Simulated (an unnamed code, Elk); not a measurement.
**NaF: computed DOS**

```
Na F
1.0
     0.00000    2.32330    2.32330
     2.32330    0.00000    2.32330
     2.32330    2.32330    0.00000
Na F
1 1
Direct
  0.00000 0.00000 0.00000
  0.50000 0.50000 0.50000
```

Conventional cell: a = 4.647 Å, b = 4.647 Å, c = 4.647 Å, α = 90.00°, β = 90.00°, γ = 90.00°. Na (atom 1) is surrounded by 6 F at 2.32 Å. Around F (atom 2) lie 6 Na at 2.32 Å.

The structure is an experimental refinement, used without relaxation.

Level of theory: DFT, PBE, all-electron APW+lo, Dirac cores, scalar-relativistic bands (Elk 11.2.3 with local patches).

Numerical set-up: a Γ-centred 10×10×10 k mesh, Fermi–Dirac smearing of 0.0136 eV, R·Kmax = 8 on the mean sphere radius, lmax = 10, no spin polarisation; Elk's stock basis has no local orbital for empty d or f shells, so empty levels can lie too high; the unnamed code's LAPW agrees with Elk's plain run of this crystal within 0.15 eV in the gap (where the two part, Elk's levels and gaps are left out).

States per eV and cell, averaged over 0.4 eV, from -1.8 to 0.3 eV, with energies (bin centres) from the valence-band top; empty bins are left out. The partial columns, the largest 3 alone, are parts inside the muffin-tin spheres by angular momentum, or the part between the spheres (interstitial), summed over atoms of an element.

```tsv
E (eV)	total	F p	interstitial	Na p
-1.7	0.18	0.14	0.04	0.00
-1.3	2.57	1.98	0.49	0.03
-0.9	2.79	2.21	0.49	0.04
-0.5	5.00	4.29	0.62	0.05
-0.2	4.72	4.13	0.52	0.03
0.2	0.31	0.28	0.03	0.00
```

Q: Which of the resolved shells contributes most in the top eV of the valence band?

A: F p, with 86 % of all states there; Na p follows with 1 %.

Wall time with 2 atoms in the input: unnamed code, 7.8 s, on one thread (processor not recorded). Time covers all that its run computed. The unnamed code was a development build.
